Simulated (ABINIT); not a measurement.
# Ir (Fm-3m) in ABINIT: positron lifetime with LDA

Aim: the positron lifetime of Ir with LDA.

All numbers are computed with ABINIT 10.8.3 (patched build); they aren't measurements. Logs are shortened: lines on timing, memory, paths and dates and some standing lists are left out, and cuts for length are marked. The log counts tension as positive stress, the text compression.

### Step 1. Starting point

It takes space group Fm-3m (No. 225, cubic). The conventional cell has a = 3.831 Å, b = 3.831 Å, c = 3.831 Å, α = 90.00°, β = 90.00°, γ = 90.00°. Around Ir (site symmetry m-3m) lie 12 Ir at 2.71 Å.

### Step 2. Positron lifetime, LDA

Contents of run.abi:

```
# Datasets
ndtset 2

# Pseudopotentials
pp_dirpath "./"
pseudos "Ir.LDA_PW-JTH.xml"

# Structure
acell 5.1193956283 5.1193956283 5.1193956283
rprim
     0.0000000000     0.7071067812     0.7071067812
     0.7071067812     0.0000000000     0.7071067812
     0.7071067812     0.7071067812     0.0000000000
ntypat 1
znucl 77
natom 1
typat 1
xred
            0.0            0.0            0.0

# Plane-wave basis
ecut 12.0
pawecutdg 24.0

# Exchange and correlation
ixc 7

# SCF cycle
nstep 80

# Output
iomode 3
prteig 0
prtebands 0
prtwf 0

# Dataset 1: electrons
kptopt1 1
ngkpt1 8 8 8
nshiftk1 1
shiftk1 0.0 0.0 0.0
nband1 12
occopt1 6
tsmear1 0.136 eV
tolvrs1 1.0e-10
prtden1 1

# Dataset 2: positron in the electrons' density
positron2 1
ixcpositron2 11
getden2 1
kptopt2 0
nkpt2 1
kpt2 0.0 0.0 0.0
nband2 1
occopt2 2
occ2 1.0
posocc2 1.0
toldfe2 1.0e-7
nline2 10
nnsclo2 2
optforces2 0
optstress2 0
prtden2 0
```

Potentials or basis: JTH PAW LDA v2.0.

The run is started by

```console
$ abinit run.abi > log 2>&1
```

run.abo:

```text
.Version 10.8.3 of ABINIT
 DATASET    1 : space group Fm -3 m (#225); Bravais cF (face-center cubic)
================================================================================
 Values of the parameters that define the memory need for DATASET  1.
     intxc =       0    ionmov =       0      iscf =      17    lmnmax =      18
     lnmax =       6     mgfft =      16  mpssoang =       3    mqgrid =    3001
     natom =       1  nloc_mem =       2    nspden =       1   nspinor =       1
    nsppol =       1      nsym =      48    n1xccc =       1    ntypat =       1
    occopt =       6   xclevel =       1
       mpw =         200          nfft =        4096          nkpt =          29
 PAW method is used; the additional fine FFT grid is defined by:
   mgfftf=        24    nfftf =     13824
================================================================================
================================================================================

 DATASET    2 : space group Fm -3 m (#225); Bravais cF (face-center cubic)
================================================================================
 Values of the parameters that define the memory need for DATASET  2.
     intxc =       0    ionmov =       0      iscf =      17    lmnmax =      18
     lnmax =       6     mgfft =      16  mpssoang =       3    mqgrid =    3001
     natom =       1  nloc_mem =       2    nspden =       1   nspinor =       1
    nsppol =       1      nsym =      48    n1xccc =       1    ntypat =       1
    occopt =       2   xclevel =       1
       mpw =          85          nfft =        4096          nkpt =           1
 PAW method is used; the additional fine FFT grid is defined by:
   mgfftf=        24    nfftf =     13824
================================================================================
================================================================================

--------------------------------------------------------------------------------
------------- Echo of variables that govern the present computation ------------
--------------------------------------------------------------------------------
 -outvars: echo values of preprocessed input variables --------
            acell      5.1193956283E+00  5.1193956283E+00  5.1193956283E+00 Bohr
              amu      1.92220000E+02
             ecut      1.20000000E+01 Hartree
           getden1          0
           getden2          1
              ixc           7
      ixcpositron1          1
      ixcpositron2         11
           jdtset        1    2
           kptopt1          1
           kptopt2          0
         kptrlatt        8    0    0      0    8    0      0    0    8
          kptrlen1     4.09551650E+01
          kptrlen2     3.00000000E+01
            natom           1
            nband1         12
            nband2          1
           ndtset           2
            ngfft          16      16      16
          ngfftdg          24      24      24
             nkpt1         29
             nkpt2          1
            nline1          4
            nline2         10
           nnsclo1          0
           nnsclo2          2
            nstep          80
             nsym          48
           ntypat           1
           occopt1          6
           occopt2          2
        optforces1          2
        optforces2          0
        optstress1          1
        optstress2          0
        pawecutdg      2.40000000E+01 Hartree
         positron1          0
         positron2          1
           prtden1          1
           prtden2          0
        prtebands           0
           prteig           0
            prtwf           0
            rprim      0.0000000000E+00  7.0710678120E-01  7.0710678120E-01
                       7.0710678120E-01  0.0000000000E+00  7.0710678120E-01
                       7.0710678120E-01  7.0710678120E-01  0.0000000000E+00
           shiftk1     0.00000000E+00  0.00000000E+00  0.00000000E+00
           shiftk2     5.00000000E-01  5.00000000E-01  5.00000000E-01
          spgroup         225
           toldfe1     0.00000000E+00 Hartree
           toldfe2     1.00000000E-07 Hartree
           tolvrs1     1.00000000E-10
           tolvrs2     0.00000000E+00
           tsmear1     4.99790782E-03 Hartree
           tsmear2     1.00000000E-02 Hartree
            typat      1
           useylm           1
            znucl       77.00000

================================================================================

 chkinp: Checking input parameters for consistency, jdtset=   1.

 chkinp: Checking input parameters for consistency, jdtset=   2.

================================================================================
== DATASET  1 ==================================================================

--- !DatasetInfo
iteration_state: {dtset: 1, }
dimensions: {natom: 1, nkpt: 29, mband: 12, nsppol: 1, nspinor: 1, nspden: 1, mpw: 200, }
cutoff_energies: {ecut:  12.0, pawecutdg:  24.0, }
electrons: {nelect:   1.50000000E+01, charge:   0.00000000E+00, occopt:   6.00000000E+00, tsmear:   4.99790782E-03, }
meta: {optdriver: 0, ionmov: 0, optcell: 0, iscf: 17, paral_kgb: 0, }
...

 Exchange-correlation functional for the present dataset will be:
  LDA: Perdew-Wang 92 LSD fit to Ceperley-Alder data - ixc=7
  J.P.Perdew and Y.Wang, PRB 45, 13244 (1992)

 Real(R)+Recip(G) space primitive vectors, cartesian coordinates (Bohr,Bohr^-1):
 R(1)=  0.0000000  3.6199594  3.6199594  G(1)= -0.1381231  0.1381231  0.1381231
[... 175 lines left out ...]
meta: {optdriver: 0, ionmov: 0, optcell: 0, iscf: 17, paral_kgb: 0, }
...

 mkfilename : getden/=0, take file _DEN from output of DATASET   1.

 Exchange-correlation functional for the present dataset will be:
  LDA: Perdew-Wang 92 LSD fit to Ceperley-Alder data - ixc=7
  J.P.Perdew and Y.Wang, PRB 45, 13244 (1992)

 Real(R)+Recip(G) space primitive vectors, cartesian coordinates (Bohr,Bohr^-1):
 R(1)=  0.0000000  3.6199594  3.6199594  G(1)= -0.1381231  0.1381231  0.1381231
 R(2)=  3.6199594  0.0000000  3.6199594  G(2)=  0.1381231 -0.1381231  0.1381231
 R(3)=  3.6199594  3.6199594  0.0000000  G(3)=  0.1381231  0.1381231 -0.1381231
 Unit cell volume ucvol=  9.4872661E+01 bohr^3
 Angles (23,13,12)=  6.00000000E+01  6.00000000E+01  6.00000000E+01 degrees

 Coarse grid specifications (used for wave-functions):

 getcut: wavevector=  0.0000  0.0000  0.0000  ngfft=  16  16  16
         ecut(hartree)=     12.000   => boxcut(ratio)=   2.00422

 Fine grid specifications (used for densities):

 getcut: wavevector=  0.0000  0.0000  0.0000  ngfft=  24  24  24
         ecut(hartree)=     24.000   => boxcut(ratio)=   2.12580

--- Pseudopotential description ------------------------------------------------
- pspini: atom type   1  psp file is ./Ir.LDA_PW-JTH.xml
 Pseudopotential format is: paw10
 basis_size (lnmax)=  6 (lmn_size= 18), orbitals=   0   0   1   1   2   2
 Spheres core radius: rc_sph= 2.51065676
 Shapefunction is SIN type: shapef(r)=[sin(pi*r/rshp)/(pi*r/rshp)]**2
 Radius for shape functions =  2.20407242
 Compensation charge density is not taken into account in XC energy/potential

--------------------------------------------------------------------------------

================================================================================

--- !BeginCycle
iteration_state: {dtset: 2, }
solver: {iscf: 17, nstep: 80, nline: 10, wfoptalg: 10, }
tolerances: {toldfe: 1.00E-07, }
...

     iter   Etot(hartree)      deltaE(h)  residm     nres2
 ETOT  1  -77.473890782309    -7.747E+01 1.054E+02 1.675E+00
 ETOT  2  -77.669766958979    -1.959E-01 1.247E-06 3.243E-01
 ETOT  3  -77.669766979929    -2.095E-08 3.156E-13 2.742E-02
 ETOT  4  -77.669771491391    -4.511E-06 2.782E-17 5.020E-04
 ETOT  5  -77.669766979929     4.511E-06 4.575E-19 3.627E-07
 ETOT  6  -77.669766979975    -4.562E-11 1.712E-25 5.525E-10
 ETOT  7  -77.669766979929     4.563E-11 2.062E-27 7.255E-13

 At SCF step    7, etot is converged :
  for the second time, diff in etot=  4.563E-11 < toldfe=  1.000E-07

--- !ResultsGS
iteration_state: {dtset: 2, }
comment   : Summary of ground state results
lattice_vectors:
- [  0.0000000,   3.6199594,   3.6199594, ]
- [  3.6199594,   0.0000000,   3.6199594, ]
- [  3.6199594,   3.6199594,   0.0000000, ]
lattice_lengths: [   5.11940,    5.11940,    5.11940, ]
lattice_angles: [ 60.000,  60.000,  60.000, ] # degrees, (23, 13, 12)
lattice_volume:   9.4872661E+01
convergence: {deltae:  4.563E-11, res2:  7.255E-13, residm:  2.062E-27, diffor:  0.000E+00, }
etotal    :  -7.76697670E+01
entropy   :   0.00000000E+00
fermie    :  -3.17693614E-01
cartesian_stress_tensor: null
pressure_GPa: null
xred      :
- [  0.0000E+00,   0.0000E+00,   0.0000E+00, Ir]
cartesian_forces: null
force_length_stats: {min: null, max: null, mean: null, }
...

 Integrated electronic density in atomic spheres:
 ------------------------------------------------
 Atom  Sphere_radius  Integrated_density
    1        2.51066          0.37913368

--------------------------------------------------------------------------------
 Results for electron-positron annihilation:

 # Zero-positron density limit of Arponen and Pajanne fitted by Sterne & Kaiser
   Ref.: P.A. Sterne and J.H. Kaiser, Phys. Rev. B 43, 13892 (1991)
 # Enhancement factor of Sterne & Kaiser
   Ref.: P.A. Sterne and J.H. Kaiser, Phys. Rev. B 43, 13892 (1991)

 Positron lifetime                         (ps)   =  8.45806528E+01
 Positron lifetime with IPM for core elec. (ps)   =  8.57137481E+01
 Annihilation rate                         (ns-1) =  1.18230348E+01
 Annihilation rate with IPM for core elec. (ns-1) =  1.16667398E+01

 Annihilation rate core/valence decomposition:
   Core    contribution to ann.rate          (ns-1) =  2.64065584E+00
   Valence contribution to ann.rate          (ns-1) =  9.18237894E+00
   Core    contribution to ann.rate with IPM (ns-1) =  2.42509372E+00
   Valence contribution to ann.rate with IPM (ns-1) =  9.24164613E+00

 Annihilation rate PAW decomposition:
   Plane-wave contribution to ann.rate          (ns-1) =  8.62251071E+00
   Plane-wave valence contribution to ann.rate  (ns-1) =  8.56763927E+00
   On-site core contribution to ann.rate        (ns-1) =  2.58578441E+00
   On-site valence contribution to ann.rate     (ns-1) =  6.14739663E-01
   Plane-wave contribution to ann.rate with IPM (ns-1) =  8.60269957E+00
   Plane-wave core contrb. to ann.rate with IPM (ns-1) =  2.02972067E-02

      (*) IPM=Independent particle Model

================================================================================

 ----iterations are completed or convergence reached----

 Mean square residual over all n,k,spin=   20.619E-28; max=  20.619E-28
 reduced coordinates (array xred) for    1 atoms
       0.000000000000      0.000000000000      0.000000000000
 rms dE/dt=  0.0000E+00; max dE/dt=  0.0000E+00; dE/dt below (all hartree)
    1       0.000000000000      0.000000000000      0.000000000000

 cartesian coordinates (angstrom) at end:
    1      0.00000000000000     0.00000000000000     0.00000000000000
 length scales=  5.119395628300  5.119395628300  5.119395628300 bohr
              =  2.709067498255  2.709067498255  2.709067498255 angstroms
 Fermi (or HOMO) energy (hartree) =  -0.31769   Average Vxc (hartree)=  -0.38006
 Eigenvalues (hartree) for nkpt=   1  k points:
 kpt#   1, nband=  1, wtk=  1.00000, kpt=  0.0000  0.0000  0.0000 (reduced coord)
  -0.31769

--- !EnergyTerms
iteration_state     : {dtset: 2, }
comment             : Components of total free energy in Hartree
kinetic             :  3.66399381100236E-01
local_psp           : -1.13533972071951E+00
PAW spherical_terms :  1.82804159222954E-01
positronic          : -5.86136180396324E-01
electronic          : -7.73520733659350E+01
electron_positron_interaction:  2.68439490868148E-01
total_energy        : -7.76697700554632E+01
total_energy_eV     : -2.11350211261574E+03
...

--- !EnergyTermsDC
iteration_state     : {dtset: 2, }
comment             : '"Double-counting" decomposition of free energy'
band_energy         : -3.17693613994020E-01
PAW spherical_terms :  0.00000000000000E+00
electron_positron_dc: -2.68439490868355E-01
positronic          : -5.86133104862371E-01
electronic          : -7.73520733659350E+01
electron_positron_interaction:  2.68439490868148E-01
total_energy_dc     : -7.76697669799292E+01
total_energy_dc_eV  : -2.11350202892620E+03
...

== END DATASET(S) ==============================================================
================================================================================

 -outvars: echo values of variables after computation  --------
            acell      5.1193956283E+00  5.1193956283E+00  5.1193956283E+00 Bohr
           etotal1    -7.7352073366E+01
           etotal2    -7.7669766980E+01
            fcart1    -0.0000000000E+00 -0.0000000000E+00 -0.0000000000E+00
            fcart2     9.9999999999E+99  9.9999999999E+99  9.9999999999E+99
            rprim      0.0000000000E+00  7.0710678120E-01  7.0710678120E-01
                       7.0710678120E-01  0.0000000000E+00  7.0710678120E-01
                       7.0710678120E-01  7.0710678120E-01  0.0000000000E+00
           strten1     2.2071415895E-04  2.2071415895E-04  2.2071415895E-04
                       0.0000000000E+00  0.0000000000E+00  0.0000000000E+00
           strten2     9.9999999999E+99  9.9999999999E+99  9.9999999999E+99
                       9.9999999999E+99  9.9999999999E+99  9.9999999999E+99
 Calculation completed.
```

It took 6.6 s on 1 thread of AMD EPYC 7R43 (Zen 3), shared host; peak memory 0.06 GiB.

What came out:

| Quantity | Value |
| --- | --- |
| Free energy | -2104.8571 eV |
| Band gap on the k mesh | none (metal or under the smearing width) |
| Positron lifetime, core in the independent-particle model | 86 ps |
| Positron lifetime | 85 ps |

Caveat: the cutoff is too short for stress, so the log's stress isn't used; the PAW basis is incomplete for the positron. Spin-orbit coupling is left out, which matters for the levels of Ir.
